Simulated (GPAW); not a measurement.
The system is Al.

```
Al
1.0
     0.00000    2.02481    2.02481
     2.02481    0.00000    2.02481
     2.02481    2.02481    0.00000
Al
1
Direct
  0.00000 0.00000 0.00000
```

```yaml
Program: GPAW 26.7.0
Task: relaxation of cell and atoms
Functional: PBEsol
Dispersion: D3
Potentials_or_basis: PAW data sets generated in the run's folder for this functional
Cutoff: 600 eV
Basis: pw
k_mesh: 11 × 11 × 11
Occupations: fermi-dirac, width 0.05 eV
Spin: no spin polarisation
```

At the start: pressure -3.3 GPa; volume 16.60 Å³/atom.

Q: How do energy, volume and symmetry change on relaxing?

A: Over 3 steps the energy falls by 7.3 meV/atom and the volume is 15.90 Å³/atom (-4.2 %); space group Fm-3m (No. 225, to 0.05 Å).

Step by step:
| step | energy change (eV) | largest force (eV/Å) | pressure (GPa) | volume (Å³) |
| --- | --- | --- | --- | --- |
| 1 | 0.0000 | 0.0000 | -3.33 | 16.60 |
| 2 | -0.0043 | 0.0000 | -2.22 | 16.36 |
| 3 | -0.0073 | 0.0000 | 0.13 | 15.90 |

Final structure:
```xyz
1
Lattice="0.0000 1.9959 1.9959 1.9959 0.0000 1.9959 1.9959 1.9959 0.0000" Properties=species:S:1:pos:R:3 pbc="T T T"
Al    0.0000    0.0000    0.0000
```

The cell as given is a measured one (16.60 Å³/atom); PBEsol+D3 puts the equilibrium volume -4.2 % from it, thermal expansion not counted.

Caveat: the real-space grid changes only in steps as the cell moves; pairwise dispersion overbinds metals, which lowers pressure and volume.

Timing: a run of the PBEsol+D3 cell relaxation behind this took 19 s of wall time on one thread of Arm Neoverse V1. The host was shared with other jobs, which can slow a run.
